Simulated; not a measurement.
The system is LaB2Rh3.

```xyz
6
Lattice="5.4830 0.0000 0.0000 -2.7415 4.7484 0.0000 0.0000 0.0000 3.1410" Properties=species:S:1:pos:R:3 pbc="T T T"
La    0.0000    0.0000    0.0000
Rh   -1.3707    2.3742    1.5705
Rh    1.3707    2.3742    1.5705
Rh    2.7415    0.0000    1.5705
B     2.7415    1.5828    0.0000
B     0.0000    3.1656    0.0000
```

```yaml
Program: an electronic-structure code
Task: single point
Functional: PBEsol
Potentials_or_basis: built-in PAW
Cutoff: "420 eV (not typed: the program's choice for these potentials)"
k_mesh: 6 × 6 × 9
Occupations: fermi-dirac, width 0.05 eV
Spin: no spin polarisation
```

On this cell: pressure -4.2 GPa; largest force under 0.003 eV/Å; band gap on the k mesh none (metal or under the smearing width).

The same run follows on a disturbed copy (atoms moved at random, drawn with an rms of 0.05 Å):

```
La Rh B
1.0
     5.48300    0.00000    0.00000
    -2.74150    4.74842    0.00000
     0.00000    0.00000    3.14100
La Rh B
1 3 2
Direct
  0.00342 0.99132 0.03206
  0.00310 0.50440 0.50396
  0.50290 0.50494 0.50317
  0.49208 0.99645 0.49594
  0.66762 0.33691 0.00762
  0.32773 0.66511 0.99910
```

Q: What does the disturbed cell give?

A: The energy (extrapolated to zero smearing) moves by +10.2 meV/atom; pressure -3.8 GPa; largest force 0.767 eV/Å; band gap on the k mesh none (metal or under the smearing width).

Forces on the atoms (eV/Å):
```
La  -0.336  0.331 -0.386
Rh  -0.240 -0.609  0.113
Rh   0.001 -0.235  0.131
Rh   0.426  0.598  0.225
B   -0.016 -0.127 -0.193
B    0.165  0.043  0.111
```

Stress tensor (GPa, compression positive):
```
-3.57  0.10  0.09
 0.10 -3.53  0.00
 0.09  0.00 -4.21
```

Caveats: the PAW data sets come from PBE, with cores solved anew for the run's functional, which leaves a small shift of forces and pressure.

Run times: of two timed runs behind this (PBEsol single point; inputs of 6 atoms), the shorter took 5.2 s of wall time and the longer 36 s, on one thread of Intel Xeon at 2.3 GHz. Launch command: `dft run input.yaml --threads 1 --pin off --max-ram 3584MiB --backend cpu --events-out ev --progress --plain --runs-dir out`. The hosts were shared, and the program was a development build.
